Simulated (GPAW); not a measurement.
Runs of GPAW 26.7.0 on Te2Mo. It takes space group P6_3/mmc (No. 194, hexagonal). Conventional cell: a = 3.518 Å, b = 3.518 Å, c = 13.974 Å, α = 90.00°, β = 90.00°, γ = 120.00°. Te (site symmetry 3m) has 3 Mo at 2.72 Å as nearest neighbours. Mo (site symmetry -6m2) has 6 Te at 2.72 Å as nearest neighbours. 

```tsv
task	level	potentials or basis	spin	cell	band path	band points	spin axis theta (degrees)	spin axis phi (degrees)	optimizer	gap on the mesh (eV)	pressure (GPa)	largest force (eV/Å)
band structure	RPBE	the program's PAW data sets (release 1.2.1) made for this functional, pw	SOC, no magnetisation	as given	GMKGALHA,LM,KH	100	90	0	-	0.71	(a)	0.20
band structure	vdW-DF	GPAW PAW data sets (gpaw-data 1.2.1), pw	SOC, no magnetisation	as given	GMKGALHA,LM,KH	80	0	0	-	0.71	-	0.58
relaxation of cell and atoms	OLYP+D3	PAW data sets generated in the run's folder for this functional, pw	off	relaxed to 5 GPa	-	-	-	-	BFGS	none	4.9	0.01
relaxation of cell and atoms	revPBE+D3(BJ)	the program's PAW data sets (release 1.2.1) made for this functional, pw	off	relaxed	-	-	-	-	FIRE	0.42	-0.1	0.01
relaxation of cell and atoms	revPBE+D4	the program's PAW data sets (release 1.2.1) made for this functional, pw	off	relaxed to -2 GPa	-	-	-	-	BFGS	(b)	-1.9	0.01
```

Alike in all rows: k mesh 5 × 5 × 2; cutoff (eV) 600; smearing fermi-dirac 0.05 eV; the mesh is coarse, so values aren't converged.

Task: Estimate the missing entries.

Result: (a) 4.4; (b) 0.67.

Caveats: some runs use coarse meshes; the real-space grid changes only in steps as the cell moves (some runs); spin-orbit coupling was added after a scalar SCF, so levels and gaps hold it while energy, forces, pressure and moments don't (some runs); this program's spin-orbit splittings come out too wide for heavy elements (some runs); spin-orbit coupling is left out, which moves the levels of the heavy elements (some runs); an odd mesh through Γ misses points on the zone boundary, where band edges often lie (some runs); this functional lacks dispersion, which binds the layers, so the pressure and a relaxed spacing across them are unreliable (some runs); the PAW data sets were made with another functional, which shifts forces and pressure a little (some runs).

A k mesh can miss the band edges, and rows without SOC leave out spin-orbit coupling on Mo, Te.

A gap of «none» marks a metal or a gap under the smearing width.

Wall times with 6 atoms in the input: vdW-DF band structure with spin-orbit coupling, 4.8 min; revPBE+D4 cell relaxation, 6.4 min; RPBE band structure with spin-orbit coupling, 6.8 min; OLYP+D3 cell relaxation, 7.5 min; revPBE+D3(BJ) cell relaxation, 11 min. They ran on one thread of Arm Neoverse V1 or Arm Neoverse V2. This isn't a like-for-like benchmark. The hosts were shared, so the times are rough.
